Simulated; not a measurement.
## CuPd under pressure: fit and missing row

CuPd, Pm-3m, a = 2.961 Å. The structure is a COD entry; whether it is the stable form wasn't checked. The program: PBEsol, PAW, 420 eV, Γ-centred 14×14×14 mesh on 2 atoms, Gaussian smearing 0.10 eV; no spin polarisation. Cell and atoms are relaxed at each pressure, and no other structure is tried, so the rows at high pressure may lie past a change of phase.

```tsv
V (Å³/atom)	P (GPa)
?	40.00
11.914	19.98
12.382	10.00
12.663	5.00
12.852	2.00
12.986	0.03
13.139	-2.06
```

Q: Take V0 = 12.986 Å³/atom, count pressures from its P0 = 0.03 GPa, fit the third-order Birch–Murnaghan form to the other rows, and predict the missing volume.

A: With the Eulerian strain f = ½[(V0/V)^(2/3) − 1] and y = (P − P0)/[3f(1 + 2f)^(5/2)], the form is the line y = B0 + 1.5 B0 (B0′ − 4) f. Rows (f, y): 0.02956, 194.9; 0.01613, 190.3; 0.00847, 187.5; 0.00347, 186.0; -0.00389, 182.6. Means f = 0.01075, y = 188.26; Σ(Δf)² = 0.0006553, ΣΔfΔy = 0.2369; the slope is their ratio. y = 184.4 + 361.6 f GPa, so B0 = 184.4 GPa and B0′ = 4 + 2 × (361.6)/(3 × 184.4) = 5.31. P = 40.00 GPa is met at f = 0.05139 (y = 202.98), so V = V0 (1 + 2f)^(−3/2) = 11.213 Å³/atom. The run gave 11.207 Å³/atom, so the fit is 0.006 Å³/atom too high, a small miss on the scale of the series. The form still works here, 91 % of the fitted range beyond its end.

Timing: 7 of the runs behind this (inputs of 2 atoms) needed 8.8 to 14 s of wall time each (median 9.4 s), on one thread of Arm Neoverse V1 or Arm Neoverse V2. Among them: PBEsol cell relaxation, 14 s. Launch command of the longest: `dft run input.yaml --threads 1 --pin off --max-ram 3072MiB --backend cpu --events-out ev --progress --plain --runs-dir out`. The hosts were shared, and the program was a development build.
